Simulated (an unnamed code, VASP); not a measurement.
## ZnAu: VASP beside the unnamed code

```
Zn Au
1.0
     2.96171    0.00000    0.00000
     0.00000    2.96171    0.00000
     0.00000    0.00000    3.69808
Zn Au
1 1
Direct
  0.50000 0.50000 0.50000
  0.00000 0.00000 0.00000
```

Alike in both runs: functional PBE; k mesh 8 × 8 × 6; occupations gaussian, width 0.1 eV; no spin polarisation.

The unnamed code relaxed the structure, and its values are those at the end. VASP's run is a single point on that final structure, the one shown.

|  | VASP | unnamed code |
| --- | --- | --- |
| version | VASP 6.6.1 | unnamed code |
| potentials or method | VASP PAW PBE potentials, release 64 (Zn, Au) | scalar-relativistic, plane waves, PAW |
| plane-wave cutoff (eV) | 520 | 420 |
| valence electrons in the cell | 23 | 31 |

VASP gave:

```
gap on the k mesh at the Fermi level (eV) : none
pressure (GPa)                            : 0.1
```

Task: Which values does the unnamed code return?

Result: gap on the k mesh at the Fermi level (eV): none; pressure (GPa): 0.0.

A gap of «none» marks a metal or a gap that the smearing closes. The two sets of potentials don't hold the same shells in valence.

Spin-orbit coupling is left out, which matters for the levels of Au.
